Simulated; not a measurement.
# Sr3Ti2O7: a single-point run

Aim: the field gradients at the nuclei of Sr3Ti2O7, from a sound single-point run.

Computed with an electronic-structure code (DFT, PBE, plane-wave PAW, default files, scalar-relativistic, frozen cores, unless a step's input says otherwise).

**1. The structure to begin with**

The structure is tetragonal, space group I4/mmm (No. 139). Conventional cell: a = 3.899 Å, b = 3.899 Å, c = 20.400 Å, α = 90.00°, β = 90.00°, γ = 90.00°. Around Sr (site symmetry 4/mmm) lie 12 O at 2.75 to 2.76 Å. Sr (site symmetry 4mm) is surrounded by 9 O at 2.55 to 2.76 Å. Around Ti (site symmetry 4mm) lie 6 O at 1.94 to 1.95 Å. O (site symmetry 4/mmm) has 2 Ti at 1.94 Å and 4 Sr at 2.76 Å as nearest neighbours. O (site symmetry 4mm) is surrounded by 1 Ti at 1.94 Å and 5 Sr at 2.55 to 2.76 Å. Around O (site symmetry 2mm) lie 2 Ti at 1.95 Å and 4 Sr at 2.68 to 2.75 Å.

Structure file:

```
CELL_PARAMETERS angstrom
-1.94950 1.94950 10.20000
1.94950 -1.94950 10.20000
1.94950 1.94950 -10.20000
ATOMIC_POSITIONS crystal
Sr 0.50000 0.50000 0.00000
Sr 0.31500 0.31500 0.00000
Sr 0.68500 0.68500 0.00000
Ti 0.09500 0.09500 0.00000
Ti 0.90500 0.90500 0.00000
O 0.00000 0.00000 0.00000
O 0.19000 0.19000 0.00000
O 0.81000 0.81000 0.00000
O 0.59500 0.09500 0.50000
O 0.09500 0.59500 0.50000
O 0.40500 0.90500 0.50000
O 0.90500 0.40500 0.50000
```

**2. The run**

input.yaml reads:

```yaml
crystal:
  lattice:
    - [-1.9495, 1.9495, 10.2]
    - [1.9495, -1.9495, 10.2]
    - [1.9495, 1.9495, -10.2]
  atoms:
    - { symbol: Sr, position: [0.5, 0.5, 0.0] }
    - { symbol: Sr, position: [0.315, 0.315, 0.0] }
    - { symbol: Sr, position: [0.685, 0.685, 0.0] }
    - { symbol: Ti, position: [0.095, 0.095, 0.0] }
    - { symbol: Ti, position: [0.905, 0.905, 0.0] }
    - { symbol: O, position: [0.0, 0.0, 0.0] }
    - { symbol: O, position: [0.19, 0.19, 0.0] }
    - { symbol: O, position: [0.81, 0.81, 0.0] }
    - { symbol: O, position: [0.595, 0.095, 0.5] }
    - { symbol: O, position: [0.095, 0.595, 0.5] }
    - { symbol: O, position: [0.405, 0.905, 0.5] }
    - { symbol: O, position: [0.905, 0.405, 0.5] }
kpoints:
  mp_grid: { grid: [7, 6, 8] }
scf:
  occupations: { method: fermi_dirac, width: 0.02 }
  max_iter: 75
hamiltonian:
  xc: pbe
  pseudopotentials: { kind: paw, frozen_core: stored }
output:
  forces: true
  stress: true
  populations: true
  efg: { quadrupole_moments_barn: { Sr: 0.305, Ti: 0.247, O: -0.02558 } }
```

Launch:

```bash
> dft run input.yaml --threads 1 --pin off --max-ram 3072MiB --backend cpu --events-out ev --progress --plain --runs-dir out
```

**Question.** How will this run end, and is anything wrong with its input?

The run converged and reported no error, with warnings (gradients without spin orbit, symmetry narrowed by mesh). Its log warns: «crystal.symmetry: narrowed to the stabiliser of the k-point mesh — unitary ops 16 → 2; excluded 14 operations that carry a point of the 7×6×8 mesh (shift [0, 0 ...»

In the input, kpoints.mp_grid.grid is [7, 6, 8]. The risk: uneven k-mesh. It still converged here, which does not make the setting sound.

Run again and compare: set kpoints.mp_grid.grid to [7, 7, 7].

Timing: of two timed runs behind this (inputs of 12 atoms), the shorter took 17 s of wall time and the longer 61 s, on one thread of AMD EPYC 9R14 (Zen 4). The hosts were shared, so the times are rough. The program was a development build.
